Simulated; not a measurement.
# AgBr: Wannier functions and tight-binding models, part 3 of 3

Where do the localised orbitals of AgBr sit, how far are they spread, and how do the settings change that? Plan: PBE, anion s p, 6×6×6; PBE, anion s p, 4×4×4; PBE, anion s p, 8×8×8; PBE, anion p, 6×6×6; PBE, metal d and anion p, 6×6×6; PBE, metal d, 6×6×6; r2SCAN, anion s p, 6×6×6; r2SCAN, metal d and anion p, 6×6×6; HSE06, anion s p, 6×6×6; HSE06, metal d and anion p, 6×6×6 (level, trial orbitals, Wannier mesh).

Plane waves, PAW. The steps go on from the part before.

### Step 7. PBE, metal d, 6×6×6

The COD entry's cell or inner coordinates are ideal or old and differ from later refinements, so a difference from it is no clean test against experiment.

File input.yaml:

```yaml
crystal:
  lattice:
    - [0.0, 2.8927622861, 2.8927622861]
    - [2.8927622861, 0.0, 2.8927622861]
    - [2.8927622861, 2.8927622861, 0.0]
  atoms:
    - { symbol: Ag, position: [0.0, 0.0, 0.0] }
    - { symbol: Br, position: [0.5, 0.5, 0.5] }
kpoints:
  mp_grid: { grid: [6, 6, 6] }
  band_path:
    path:
      - [[0.0, 0.0, 0.0], [0.5, 1.40913674306e-34, 0.5], [0.625, 0.25, 0.625]]
      - [[0.375, 0.375, 0.75], [0.0, 0.0, 0.0], [0.5, 0.5, 0.5], [0.5, 0.25, 0.75], [0.5, 1.40913674306e-34, 0.5]]
    npoints: 10
hamiltonian:
  xc: pbe
scf:
  occupations: { method: fixed }
  n_extra_bands: 6
output:
  forces: false
  stress: false
  eigenvalues: true
  wannier:
    kmesh: [6, 6, 6]
    projections: [{ species: Ag, l: d, shell: 4 }]
    minimise: true
    write_hr: true
    conv_tol: 1.0e-08
    max_iter: 3000
  write_density: true
  write_potential: true
  elf: true
  volumetric_format: npy
```

Launch:

```
dft run input.yaml --threads 4 --pin off --max-ram 3686MiB --backend cpu --events-out ev --progress --plain --runs-dir out
```

The program printed:

```text
Warning: RAYON_NUM_THREADS=4 ignored (pool sized by the plan → 4); use --threads N
scf.n_extra_bands = 6 over 13 filled bands (N_el = 26.0): the run solves 19 bands
[... 9 set-up lines as earlier in the session ...]
Crystal: 2 atoms, lattice volume = 48.414 Å³
Basis set: ecut = 420 eV, 941 PW (Γ)
Bands: 19, of which v1, the nominal top of the filled ones, is band 13 counted from 1 (12 counted from 0)
[... 2 set-up lines as earlier in the session ...]
k-points: 16 of 216
[... 8 set-up lines as earlier in the session ...]
SCF iter   1: F=—  HF=-10374.358249 eV  |F-HF|=—  |Δ(HF+E_count)|=         —  Δρ=3.19e-4  dr2=2.64e-5  ethr=1.77e-3  ⟨swp⟩=5.0  Hψ=1225  notcnv=0  defer=60
preconditioner: auto → none  [insulator: Δε(μ)=0.676 eV  Ē_g=12.368 eV  n_scr=14 (ndim 8)  ℏωp=22.6 eV  f_vac=0.025  ε∞_Penn≈4.4]
SCF iter   2: F=—  HF=-10374.359987 eV  |F-HF|=—  |Δ(HF+E_count)|=   1.74e-3  Δρ=2.35e-4  dr2=1.39e-5  ethr=1.02e-7  ⟨swp⟩=4.5  Hψ=934  notcnv=0  defer=64
SCF iter   3: F=—  HF=-10374.360009 eV  |F-HF|=—  |Δ(HF+E_count)|=   2.12e-5  Δρ=1.12e-4  dr2=4.32e-6  ethr=5.35e-8  ⟨swp⟩=2.0  Hψ=485  notcnv=0  defer=62
SCF iter   4: F=—  HF=-10374.360013 eV  |F-HF|=—  |Δ(HF+E_count)|=   4.56e-6  Δρ=3.29e-5  dr2=2.37e-7  ethr=1.66e-8  ⟨swp⟩=2.0  Hψ=403  notcnv=0  defer=62
iter 5 did not close the SCF: its close was put off for the readings that it lacked (scf_convergence_deferred on its scf_iter line)
SCF iter   5: F=-10374.360014 eV  HF=-10374.360014 eV  |F-HF|=8.83e-9  |Δ(HF+E_count)|=   8.89e-7  Δρ=8.97e-6  dr2=3.30e-8  ethr=9.13e-10  ⟨swp⟩=2.0  Hψ=474  notcnv=0  defer=62
SCF iter   6: F=-10374.360014 eV  HF=-10374.360014 eV  |F-HF|=7.84e-10  |Δ(HF+E_count)|=   4.89e-9  Δρ=2.66e-6  dr2=2.89e-9  ethr=1.27e-10  ⟨swp⟩=7.2  Hψ=1388  notcnv=0
SCF 1 converged in 6 iterations: F = -10374.360014 eV  dr2 = 2.89e-9
NSCF: frozen V_eff on 62 k-points
NSCF: frozen V_eff on 19 k-points
the Wannier pass solved 19 of the 216 points of its mesh, and has the states at the others by symmetry: states obtained by the crystal's operations at points that were solved too leave a residual of 3.67e-13 eV (read by the count's bands and the next), within 4.17e-6 eV
SCF converged after 6 iterations
Free energy (F): -10374.360014 eV
Harris-Foulkes:  -10374.360014 eV  (|F-HF|=7.84e-10)
Internal energy: -10374.360014 eV  (E = F + TS)
E sigma→0 (E₀):  -10374.360014 eV
Fermi energy:    7.816324 eV
--- Per-component energies (eV) ---
  E_band       = -369.335274
  E_kinetic    = 661.288278
  E_local      = -3359.670854  (includes V_loc(G=0)·N_el)
  E_nonlocal   = 153.907387
  E_hartree    = 1469.580905
  E_xc         = -447.306733
  E_vxc        = -335.730826  (∫ρ·V_xc dr)
  E_paw        = -6152.112929  (= ΣΔE_a)
  E_vpaw       = -428.295141  (= ΣTr[D̂ρ^β])
  E_aug_tail   = 0.000312  (compensation charges beyond the density's cutoff)
  E_ewald      = -2700.046378
  E_smearing   = -0.000000  (= −TS)
  E_closure    = 0.000000  (closes the sum)
  Σ components = -10374.360014   (vs F -10374.360014, Δ=0.00e0)
--- Band table (eV; the first three rows and the last of 16) ---
  k-point 0: bands = ["-82.2006", "-45.7312", "-45.7312", "-45.7312", "-7.1157", "5.1159", "5.1159", "5.1165", "5.1165", "5.1165", "5.9663", "5.9663", "5.9663", "8.4940", "17.7457", "17.7457", "17.7457", "19.0032", "19.5101"]
  k-point 1: bands = ["-82.2006", "-45.7316", "-45.7313", "-45.7313", "-7.0176", "4.4824", "4.5569", "4.5569", "5.1860", "5.1860", "5.5686", "6.6386", "6.6386", "9.7803", "15.8793", "16.9573", "16.9573", "18.7582", "18.7582"]
  k-point 2: bands = ["-82.2006", "-45.7323", "-45.7314", "-45.7314", "-6.8085", "3.2438", "3.9916", "3.9916", "5.3303", "5.3303", "5.6474", "7.4610", "7.4610", "11.3149", "14.4225", "15.3027", "15.3027", "19.1050", "19.8446"]
  k-point 15: bands = ["-82.2005", "-45.7324", "-45.7320", "-45.7318", "-6.6458", "3.8410", "3.9539", "4.2840", "5.5039", "5.5049", "5.5228", "5.5853", "6.2482", "10.8336", "15.1049", "15.9763", "16.0456", "19.6945", "21.4327"]
Wannier search: line search 1 of at most 3000: gauge-dependent spread (as the search counts it) 0.1513426 Å², largest recent change 1.4e-2 Å² and fall left 1.4e-6 Å² against conv_tol 1.0e-8 Å², 0 stops escaped
```

Run time: 1.2 s. Hardware: 4 threads of Arm Neoverse V1, shared host; peak memory 0.32 GiB.

wannier.win, as written (k points left out):

```
! dft wannier90 interface
! projections by site (counted from 0) and shell: 0 4D
! states of the run's bands (counted from 1): combinations of 6-13
! their least projectability: 0.8525
num_bands = 5
num_wann  = 5
num_iter  = 2000
conv_tol = 1e-8
conv_window = 5
guiding_centres = true
write_hr = true

begin unit_cell_cart
Ang
  0.0  2.8927622861  2.8927622861
  2.8927622861  0.0  2.8927622861
  2.8927622861  2.8927622861  0.0
end unit_cell_cart

begin atoms_frac
Ag  0.0  0.0  0.0
Br  0.5  0.5  0.5
end atoms_frac

mp_grid = 6 6 6
```

wannier.win names the bands that the functions span: combinations of 6-13 (counted from 1; 13 are filled). Combinations are drawn from entangled bands, so such a model needn't follow any one band.

The head of wannier.spreads.toml:

```toml
omega_i_ang2 = 8.466218287702798
omega_d_ang2 = 0.000000000000000000000017549266421539133
omega_od_ang2 = 0.14515716068509574
omega_total_ang2 = 8.611375448387895
least_projectability = 0.8524728675669512
b_vectors_match_mmn = true
n_iter = 25
converged = true
rejected_fitted_steps = 0
```

The functions (centres in Å, on-site energies from the top of the filled bands):

| n | x | y | z | spread (Å²) | on-site (eV) | nearest atoms | distance (Å) |
| --- | --- | --- | --- | --- | --- | --- | --- |
| 1 | 0.000 | 0.000 | 0.000 | 2.233 | -2.877 | Ag1 | 0.00 |
| 2 | 0.000 | 0.000 | 0.000 | 1.382 | -2.479 | Ag1 | 0.00 |
| 3 | 0.000 | 0.000 | 0.000 | 1.382 | -2.479 | Ag1 | 0.00 |
| 4 | 0.000 | 0.000 | 0.000 | 2.233 | -2.877 | Ag1 | 0.00 |
| 5 | 0.000 | 0.000 | 0.000 | 1.382 | -2.479 | Ag1 | 0.00 |

The largest hoppings ⟨m, 0|H|n, R⟩, one of each Hermitian pair (signs follow the phases of the functions):

| m | n | R | distance (Å) | t (eV) |
| --- | --- | --- | --- | --- |
| 1 | 1 | 1 1 -1 | 5.79 | 0.214 |
| 4 | 4 | 1 -1 -1 | 5.79 | 0.164 |
| 4 | 4 | 1 -1 1 | 5.79 | 0.164 |
| 4 | 4 | 0 0 1 | 4.09 | -0.090 |
| 4 | 4 | 1 -1 0 | 4.09 | -0.090 |
| 1 | 4 | 1 -1 1 | 5.79 | 0.088 |
| 4 | 1 | 1 -1 1 | 5.79 | 0.088 |
| 4 | 1 | 1 -1 -1 | 5.79 | -0.088 |
| 1 | 4 | 1 -1 -1 | 5.79 | -0.088 |
| 1 | 1 | 0 1 -1 | 4.09 | -0.066 |
| 1 | 1 | 1 0 0 | 4.09 | -0.066 |
| 1 | 1 | 1 0 -1 | 4.09 | -0.066 |
| 1 | 1 | 0 1 0 | 4.09 | -0.065 |
| 1 | 1 | 1 -1 1 | 5.79 | 0.062 |

Interpolated bands at the corners of the path, eV from the top of the filled bands:

| point | e1 | e2 | e3 | e4 | e5 |
| --- | --- | --- | --- | --- | --- |
| Γ | -2.70 | -2.70 | -2.70 | -2.70 | -2.70 |
| X | -2.96 | -2.55 | -2.31 | -2.31 | -2.23 |
| U | -3.07 | -2.61 | -2.38 | -2.12 | -2.06 |
| K | -3.07 | -2.61 | -2.38 | -2.12 | -2.06 |
| Γ | -2.70 | -2.70 | -2.70 | -2.70 | -2.70 |
| L | -3.72 | -3.72 | -2.41 | -2.41 | -2.16 |
| W | -2.60 | -2.38 | -2.38 | -2.29 | -2.24 |
| X | -2.96 | -2.55 | -2.31 | -2.31 | -2.23 |

Along the path each interpolated band stays within 0.62, 0.74, 0.25, 0.25, 0.26 eV of the nearest computed level, from the lowest band up.

### Step 8. r2SCAN, anion s p, 6×6×6

Edit input.yaml of step 7 so:

```diff
@@ -16,3 +16,3 @@
 hamiltonian:
-  xc: pbe
+  xc: r2scan
 scf:
@@ -26,3 +26,3 @@
     kmesh: [6, 6, 6]
-    projections: [{ species: Ag, l: d, shell: 4 }]
+    projections: [{ species: Br, l: s, shell: 4 }, { species: Br, l: p, shell: 4 }]
     minimise: true
```

Launch:

```
dft run input.yaml --threads 4 --pin off --max-ram 3686MiB --backend cpu --events-out ev --progress --plain --runs-dir out
```

The program printed, cut to the lines that bear on the results:

```text
Warning: RAYON_NUM_THREADS=4 ignored (pool sized by the plan → 4); use --threads N
scf.n_extra_bands = 6 over 13 filled bands (N_el = 26.0): the run solves 19 bands
[...]
[... 1 set-up line as earlier in the session ...]
Pseudopotential: Ag, paw, valence charge 19, recommended cutoff 500 eV (meta_gga), Ag.paw
Pseudopotential: Br, paw, valence charge 7, recommended cutoff 500 eV (meta_gga), Br.paw
Functional definition: r2SCAN
[...]
Crystal: 2 atoms, lattice volume = 48.414 Å³
[...]
E sigma→0 (E₀):  -10397.714096 eV
Fermi energy:    7.485176 eV
[...]
--- Band table (eV; the first three rows and the last of 16) ---
  k-point 0: bands = ["-84.8990", "-47.5801", "-47.5801", "-47.5801", "-7.9241", "4.7810", "4.7810", "4.7810", "4.7927", "4.7927", "5.5737", "5.5737", "5.5737", "8.7777", "17.9321", "17.9321", "17.9321", "19.1336", "20.1071"]
[...]
Wannier search: line search 1 of at most 3000: gauge-dependent spread (as the search counts it) 1.8662918 Å², largest recent change 2.2e-2 Å² and fall left 1.2e-4 Å² against conv_tol 1.0e-8 Å², 0 stops escaped
```

It took 2.2 s on 4 threads of Arm Neoverse V1, shared host; peak memory 0.42 GiB.

wannier.win names the bands that the functions span: 5, combinations of 6-13 (counted from 1; 13 are filled). Combinations are drawn from entangled bands, so such a model needn't follow any one band.

The head of wannier.spreads.toml:

```toml
omega_i_ang2 = 10.071799598554378
omega_d_ang2 = 0.0021303451094632714
omega_od_ang2 = 1.1097065889527846
omega_total_ang2 = 11.183636532616626
least_projectability = 0.8239929304767737
b_vectors_match_mmn = true
n_iter = 33
converged = true
rejected_fitted_steps = 0
```

The functions (centres in Å, on-site energies from the top of the filled bands):

| n | x | y | z | spread (Å²) | on-site (eV) | nearest atoms | distance (Å) |
| --- | --- | --- | --- | --- | --- | --- | --- |
| 1 | 2.618 | 2.618 | 3.167 | 2.796 | -5.792 | Br2 | 0.48 |
| 2 | 3.167 | 3.167 | 3.167 | 2.796 | -5.792 | Br2 | 0.48 |
| 3 | 3.167 | 2.618 | 2.618 | 2.796 | -5.792 | Br2 | 0.48 |
| 4 | 2.618 | 3.167 | 2.618 | 2.796 | -5.792 | Br2 | 0.48 |

Along the path each interpolated band stays within 0.00, 0.66, 0.60, 0.65 eV of the nearest computed level, from the lowest band up.

### Step 9. r2SCAN, metal d and anion p, 6×6×6

Edit input.yaml of step 8 so:

```diff
@@ -26,3 +26,3 @@
     kmesh: [6, 6, 6]
-    projections: [{ species: Br, l: s, shell: 4 }, { species: Br, l: p, shell: 4 }]
+    projections: [{ species: Ag, l: d, shell: 4 }, { species: Br, l: p, shell: 4 }]
     minimise: true
@@ -31,5 +31 @@
     max_iter: 3000
-  write_density: true
-  write_potential: true
-  elf: true
-  volumetric_format: npy
```

Launch:

```
dft run input.yaml --threads 4 --pin off --max-ram 3686MiB --backend cpu --events-out ev --progress --plain --runs-dir out
```

The program printed, cut to the lines that bear on the results:

```text
Warning: RAYON_NUM_THREADS=4 ignored (pool sized by the plan → 4); use --threads N
scf.n_extra_bands = 6 over 13 filled bands (N_el = 26.0): the run solves 19 bands
[...]
[... 4 set-up lines as earlier in the session ...]
[...]
Crystal: 2 atoms, lattice volume = 48.414 Å³
[...]
E sigma→0 (E₀):  -10397.714096 eV
Fermi energy:    7.485176 eV
[...]
--- Band table (eV; the first three rows and the last of 16) ---
  k-point 0: bands = ["-84.8990", "-47.5801", "-47.5801", "-47.5801", "-7.9241", "4.7810", "4.7810", "4.7810", "4.7927", "4.7927", "5.5737", "5.5737", "5.5737", "8.7777", "17.9321", "17.9321", "17.9321", "19.1336", "20.1071"]
[...]
Wannier search: line search 1 of at most 3000: gauge-dependent spread (as the search counts it) 0.2510138 Å², largest recent change 1.0e-2 Å² and fall left 2.1e-6 Å² against conv_tol 1.0e-8 Å², 0 stops escaped
```

Wall time 2.4 s (4 threads of Arm Neoverse V1, shared host); peak memory 0.41 GiB.

wannier.win names the bands that the functions span: 6-13 (counted from 1; 13 are filled).

The head of wannier.spreads.toml:

```toml
omega_i_ang2 = 9.188006094229166
omega_d_ang2 = 0.0000000000000000000005136185043943816
omega_od_ang2 = 0.22280799495692183
omega_total_ang2 = 9.410814089186088
least_projectability = 0.8795743497617334
b_vectors_match_mmn = true
n_iter = 32
converged = true
rejected_fitted_steps = 0
```

The functions (centres in Å, on-site energies from the top of the filled bands):

| n | x | y | z | spread (Å²) | on-site (eV) | nearest atoms | distance (Å) |
| --- | --- | --- | --- | --- | --- | --- | --- |
| 1 | 0.000 | 0.000 | 0.000 | 0.734 | -2.505 | Ag1 | 0.00 |
| 2 | 0.000 | 0.000 | 0.000 | 0.760 | -2.466 | Ag1 | 0.00 |
| 3 | 0.000 | 0.000 | 0.000 | 0.764 | -2.459 | Ag1 | 0.00 |
| 4 | 0.000 | 0.000 | 0.000 | 0.765 | -2.457 | Ag1 | 0.00 |
| 5 | 0.000 | 0.000 | 0.000 | 0.755 | -2.473 | Ag1 | 0.00 |
| 6 | 2.893 | 2.893 | 2.893 | 1.877 | -2.948 | Br2 | 0.00 |
| 7 | 2.893 | 2.893 | 2.893 | 1.878 | -2.948 | Br2 | 0.00 |
| 8 | 2.893 | 2.893 | 2.893 | 1.877 | -2.948 | Br2 | 0.00 |

Along the path each interpolated band stays within 0.01, 0.00, 0.01, 0.00, 0.00, 0.02, 0.01, 0.02 eV of the nearest computed level, from the lowest band up.

### Step 10. HSE06, anion s p, 6×6×6

File input.yaml:

```yaml
crystal:
  lattice:
    - [0.0, 2.8927622861, 2.8927622861]
    - [2.8927622861, 0.0, 2.8927622861]
    - [2.8927622861, 2.8927622861, 0.0]
  atoms:
    - { symbol: Ag, position: [0.0, 0.0, 0.0] }
    - { symbol: Br, position: [0.5, 0.5, 0.5] }
kpoints:
  mp_grid: { grid: [6, 6, 6] }
  band_path:
    path:
      - [0.0, 0.0, 0.0]
      - [0.5, 0.0, 0.5]
      - [0.625, 0.25, 0.625]
      - [0.375, 0.375, 0.75]
      - [0.5, 0.5, 0.5]
      - [0.5, 0.25, 0.75]
      - [0.0, 0.0, 0.5]
    npoints: 1
hamiltonian:
  xc: hse06
scf:
  occupations: { method: fixed }
  n_extra_bands: 6
output:
  forces: false
  stress: false
  eigenvalues: true
  wannier:
    kmesh: [6, 6, 6]
    projections: [{ species: Br, l: s, shell: 4 }, { species: Br, l: p, shell: 4 }]
    minimise: true
    write_hr: true
    conv_tol: 1.0e-08
    max_iter: 3000
  write_density: true
  write_potential: true
  elf: true
  volumetric_format: npy
```

Launch:

```
dft run input.yaml --threads 4 --pin off --max-ram 3686MiB --backend cpu --events-out ev --progress --plain --runs-dir out
```

The program printed, cut to the lines that bear on the results:

```text
Warning: RAYON_NUM_THREADS=4 ignored (pool sized by the plan → 4); use --threads N
scf.n_extra_bands = 6 over 13 filled bands (N_el = 26.0): the run solves 19 bands
[...]
[... 3 set-up lines as earlier in the session ...]
Functional definition: HSE06
[...]
davidson cushion auto → on  (no smearing: the cushion is to keep the highest requested band from converging to the state above it; pin scf.eigensolver.cushion to override)
[...]
  k-point 0: bands = ["-87.3785", "-49.6151", "-49.6151", "-49.6151", "-9.0228", "3.6253", "3.6253", "3.6613", "3.6613", "3.6613", "5.1623", "5.1623", "5.1623", "8.9364", "18.2267", "18.2267", "18.2267", "19.3760", "20.4129"]
[...]
Wannier search: line search 1 of at most 3000: gauge-dependent spread (as the search counts it) 1.7211858 Å², largest recent change 4.4e-2 Å² and fall left 1.1e-4 Å² against conv_tol 1.0e-8 Å², 0 stops escaped
WARN: <dir> 110 periodic images of 110 elements of H(R) lie 4.88e-4 to 1.95e-3 Å beyond their element's nearest image, near the 9.77e-4 Å window within which an element is shared among its images; whether they share it moves the interpolated H(k) by 2.4e-2 eV (Frobenius norm, root mean [...]
```

Wall time 73 s (4 threads of Arm Neoverse V1, shared host); peak memory 1.4 GiB.

wannier.win names the bands that the functions span: 5, combinations of 6-13 (counted from 1; 13 are filled). Combinations are drawn from entangled bands, so such a model needn't follow any one band.

The head of wannier.spreads.toml:

```toml
omega_i_ang2 = 11.310484252193234
omega_d_ang2 = 0.003051455457338623
omega_od_ang2 = 1.0766625652012527
omega_total_ang2 = 12.390198272851826
least_projectability = 0.7753881613968412
b_vectors_match_mmn = true
n_iter = 45
converged = true
rejected_fitted_steps = 0
```

The functions (centres in Å, on-site energies from the top of the filled bands):

| n | x | y | z | spread (Å²) | on-site (eV) | nearest atoms | distance (Å) |
| --- | --- | --- | --- | --- | --- | --- | --- |
| 1 | 2.624 | 2.624 | 2.625 | 3.074 | -5.766 | Br2 | 0.46 |
| 2 | 2.806 | 2.806 | 3.330 | 3.105 | -5.643 | Br2 | 0.45 |
| 3 | 3.330 | 2.805 | 2.805 | 3.105 | -5.643 | Br2 | 0.45 |
| 4 | 2.805 | 3.330 | 2.805 | 3.105 | -5.644 | Br2 | 0.45 |

### Step 11. HSE06, metal d and anion p, 6×6×6

Edit input.yaml of step 10 so:

```diff
@@ -31,3 +31,3 @@
     kmesh: [6, 6, 6]
-    projections: [{ species: Br, l: s, shell: 4 }, { species: Br, l: p, shell: 4 }]
+    projections: [{ species: Ag, l: d, shell: 4 }, { species: Br, l: p, shell: 4 }]
     minimise: true
```

Launch:

```
dft run input.yaml --threads 4 --pin off --max-ram 3686MiB --backend cpu --events-out ev --progress --plain --runs-dir out
```

The program printed, cut to the lines that bear on the results:

```text
Warning: RAYON_NUM_THREADS=4 ignored (pool sized by the plan → 4); use --threads N
scf.n_extra_bands = 6 over 13 filled bands (N_el = 26.0): the run solves 19 bands
[...]
[... 4 set-up lines as earlier in the session ...]
[...]
E sigma→0 (E₀):  -10379.739879 eV
Fermi energy:    6.905942 eV
[...]
--- Band table (eV; the first three rows and the last of 16) ---
  k-point 0: bands = ["-87.3785", "-49.6151", "-49.6151", "-49.6151", "-9.0228", "3.6253", "3.6253", "3.6613", "3.6613", "3.6613", "5.1623", "5.1623", "5.1623", "8.9364", "18.2267", "18.2267", "18.2267", "19.3760", "20.4129"]
[...]
Wannier search: line search 1 of at most 3000: gauge-dependent spread (as the search counts it) 0.2261640 Å², largest recent change 1.5e-2 Å² and fall left 2.3e-6 Å² against conv_tol 1.0e-8 Å², 0 stops escaped
```

Wall time 73 s (4 threads of Arm Neoverse V1, shared host); peak memory 1.4 GiB.

wannier.win names the bands that the functions span: 6-13 (counted from 1; 13 are filled).

The head of wannier.spreads.toml:

```toml
omega_i_ang2 = 9.048732751644593
omega_d_ang2 = 0.00000000000000000000002024964416601651
omega_od_ang2 = 0.19949453222534655
omega_total_ang2 = 9.248227283869939
least_projectability = 0.8897686571734658
b_vectors_match_mmn = true
n_iter = 38
converged = true
rejected_fitted_steps = 0
```

The functions (centres in Å, on-site energies from the top of the filled bands):

| n | x | y | z | spread (Å²) | on-site (eV) | nearest atoms | distance (Å) |
| --- | --- | --- | --- | --- | --- | --- | --- |
| 1 | 0.000 | 0.000 | 0.000 | 0.744 | -3.011 | Ag1 | 0.00 |
| 2 | 0.000 | 0.000 | 0.000 | 0.723 | -3.043 | Ag1 | 0.00 |
| 3 | 0.000 | 0.000 | 0.000 | 0.737 | -3.021 | Ag1 | 0.00 |
| 4 | 0.000 | 0.000 | 0.000 | 0.744 | -3.011 | Ag1 | 0.00 |
| 5 | 0.000 | 0.000 | 0.000 | 0.739 | -3.018 | Ag1 | 0.00 |
| 6 | 2.893 | 2.893 | 2.893 | 1.853 | -2.860 | Br2 | 0.00 |
| 7 | 2.893 | 2.893 | 2.893 | 1.854 | -2.860 | Br2 | 0.00 |
| 8 | 2.893 | 2.893 | 2.893 | 1.853 | -2.860 | Br2 | 0.00 |

### Step 12. Comparison

| run | functions | total spread (Å²) | invariant part (Å²) | mean spread (Å²) | largest miss of a band (eV) | time |
| --- | --- | --- | --- | --- | --- | --- |
| PBE, anion s p, 6×6×6 | 4 | 11.850 | 10.675 | 2.962 | 0.64 | 1.2 s |
| PBE, anion s p, 4×4×4 | 4 | 9.158 | 8.094 | 2.290 | 0.71 | 0.93 s |
| PBE, anion s p, 8×8×8 | 4 | 13.463 | 12.272 | 3.366 | 0.71 | 1.8 s |
| PBE, anion p, 6×6×6 | 3 | 11.788 | 11.490 | 3.929 | 0.63 | 1.2 s |
| PBE, metal d and anion p, 6×6×6 | 8 | 9.794 | 9.522 | 1.224 | 0.03 | 1.5 s |
| PBE, metal d, 6×6×6 | 5 | 8.611 | 8.466 | 1.722 | 0.74 | 1.2 s |
| r2SCAN, anion s p, 6×6×6 | 4 | 11.184 | 10.072 | 2.796 | 0.66 | 2.2 s |
| r2SCAN, metal d and anion p, 6×6×6 | 8 | 9.411 | 9.188 | 1.176 | 0.02 | 2.4 s |
| HSE06, anion s p, 6×6×6 | 4 | 12.390 | 11.310 | 3.098 | not checked | 73 s |
| HSE06, metal d and anion p, 6×6×6 | 8 | 9.248 | 9.049 | 1.156 | not checked | 73 s |

### Step 13. Results

The summary covers parts 1 to 3.

```
                                        quantity                         value
             total spread, PBE, anion s p, 6×6×6     11.85 Å² over 4 functions
             total spread, PBE, anion s p, 4×4×4      9.16 Å² over 4 functions
             total spread, PBE, anion s p, 8×8×8     13.46 Å² over 4 functions
               total spread, PBE, anion p, 6×6×6     11.79 Å² over 3 functions
   total spread, PBE, metal d and anion p, 6×6×6      9.79 Å² over 8 functions
               total spread, PBE, metal d, 6×6×6      8.61 Å² over 5 functions
          total spread, r2SCAN, anion s p, 6×6×6     11.18 Å² over 4 functions
total spread, r2SCAN, metal d and anion p, 6×6×6      9.41 Å² over 8 functions
           total spread, HSE06, anion s p, 6×6×6     12.39 Å² over 4 functions
 total spread, HSE06, metal d and anion p, 6×6×6      9.25 Å² over 8 functions
                        centres of the first set  0.47 Å from the nearest atom
```

What this shows: With PBE, anion s p, 6×6×6 the 4 functions move off the atoms, with a mean spread of 2.96 Å²; 90 % of the total is gauge invariant. The total spread goes from 9.16 Å² on 4×4×4 to 13.46 Å² on 8×8×8: finite differences in k understate it on coarse meshes, while the largest miss of a band stays at 0.71 eV. On one set and mesh the functional gives 11.85 (PBE), 11.18 (r2SCAN), 12.39 (HSE06) Å².
